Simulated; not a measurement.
Set up this calculation, as the native input.

| Property | Result |
| --- | --- |
| Task | band structure |
| Functional | PBE0 |
| Potentials or basis | built-in PAW |
| Cutoff | 420 eV (not typed: the program's choice for these potentials) |
| k mesh | 6 × 6 × 4 |
| Occupations | fermi-dirac, width 0.05 eV |
| Spin | no spin polarisation |
| Path | [["G", "X", "S", "Y", "G", "Z", "U", "R", "T", "Z"], ["Y", "T"], ["U", "X"], ["S", "R"]] |
| Points for each segment of the path | 4 |

Crystal: TiNCl.

```
Ti Cl N
1.0
     3.25800    0.00000    0.00000
     0.00000    3.93700    0.00000
     0.00000    0.00000    7.80300
Ti Cl N
2 2 2
Direct
  0.50000 0.00000 0.90000
  0.00000 0.50000 0.10000
  0.00000 0.00000 0.67000
  0.50000 0.50000 0.33000
  0.00000 0.00000 0.05000
  0.50000 0.50000 0.95000
```

The input as run:

input

```
crystal:
  lattice:
    - [3.258, 0.0, 0.0]
    - [0.0, 3.937, 0.0]
    - [0.0, 0.0, 7.803]
  atoms:
    - { symbol: Ti, position: [0.5, 0.0, 0.9] }
    - { symbol: Ti, position: [0.0, 0.5, 0.1] }
    - { symbol: Cl, position: [0.0, 0.0, 0.67] }
    - { symbol: Cl, position: [0.5, 0.5, 0.33] }
    - { symbol: "N", position: [0.0, 0.0, 0.05] }
    - { symbol: "N", position: [0.5, 0.5, 0.95] }
hamiltonian:
  xc: pbe0
  pseudopotentials: { kind: paw }
kpoints:
  mp_grid: { grid: [6, 6, 4] }
  band_path:
    path:
      - [[0.0, 0.0, 0.0], [0.5, 0.0, 0.0], [0.5, 0.5, 0.0], [0.0, 0.5, 0.0], [0.0, 0.0, 0.0], [0.0, 0.0, 0.5], [0.5, 0.0, 0.5], [0.5, 0.5, 0.5], [0.0, 0.5, 0.5], [0.0, 0.0, 0.5]]
      - [[0.0, 0.5, 0.0], [0.0, 0.5, 0.5]]
      - [[0.5, 0.0, 0.5], [0.5, 0.0, 0.0]]
      - [[0.5, 0.5, 0.0], [0.5, 0.5, 0.5]]
    npoints: 4
scf:
  occupations: { method: fermi_dirac, width: 0.05 }
  n_extra_bands: 15
output:
  forces: true
  stress: true
  eigenvalues: true
  fatbands: false
```

Results of the run:

```json
{
  "Pressure": "-1.0 GPa",
  "Largest force": "0.736 eV/Å",
  "Band gap on the k mesh": "2.29 eV, direct",
  "Band gap along the path": "2.29 eV, direct"
}
```

Caveat: the PAW data sets come from PBE, with cores solved anew for the run's functional, which leaves a small shift of forces and pressure; the thresholds are loose for stress.

It took 2.5 min on 1 × NVIDIA H100 80GB HBM3 with 2 threads of AMD EPYC 7R13 Processor (Zen 3) (shared host), peak memory 4.4 GiB.
